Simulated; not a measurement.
Input and command of a calculation (plane waves; scalar-relativistic PAW potentials unless the input names others):

```yaml
crystal:
  lattice:
    - [0.0, 4.5093396457, -3.2049719822]
    - [0.0, -4.5093396457, -3.2049719822]
    - [-4.5093396457, 0.0, 3.2049719822]
  atoms:
    - { symbol: Os, position: [0.0, 0.0, 1.0] }
    - { symbol: Os, position: [0.5, 0.5, 1.0] }
    - { symbol: Os, position: [0.25, 0.75, 0.5] }
    - { symbol: Os, position: [0.75, 0.25, 0.5] }
    - { symbol: O, position: [0.5, 0.1918373051, 0.6918373051] }
    - { symbol: O, position: [0.0, 0.6918373051, 0.6918373051] }
    - { symbol: O, position: [0.5581626949, 0.75, 0.8081626949] }
    - { symbol: O, position: [0.0581626949, 0.25, 0.8081626949] }
    - { symbol: O, position: [0.5, 0.8081626949, 0.3081626949] }
    - { symbol: O, position: [0.0, 0.3081626949, 0.3081626949] }
    - { symbol: O, position: [0.9418373051, 0.75, 0.1918373051] }
    - { symbol: O, position: [0.4418373051, 0.25, 0.1918373051] }
basis:
  ecutwfc: 420
kpoints:
  mp_grid: { grid: [0, 8, 8] }
hamiltonian:
  xc: pbe
scf:
  occupations: { method: gaussian, width: 0.1 }
  max_iter: 80
output:
  forces: true
  eigenvalues: true
  stress: true
```

```bash
dft run input.yaml --threads 2 --pin off --max-ram 5120MiB --backend cpu --events-out ev --progress --plain --runs-dir out
```

**Question.** Will this input run?

**Answer.** The program refuses it, because of a mesh with a zero (kpoints.mp_grid.grid: [8, 8, 8] → [0, 8, 8]). With the sound run's settings it is accepted.

Abridged log:
```
Error: invalid value for `kpoints.mp_grid.grid`: each dimension must be in 1..=255
```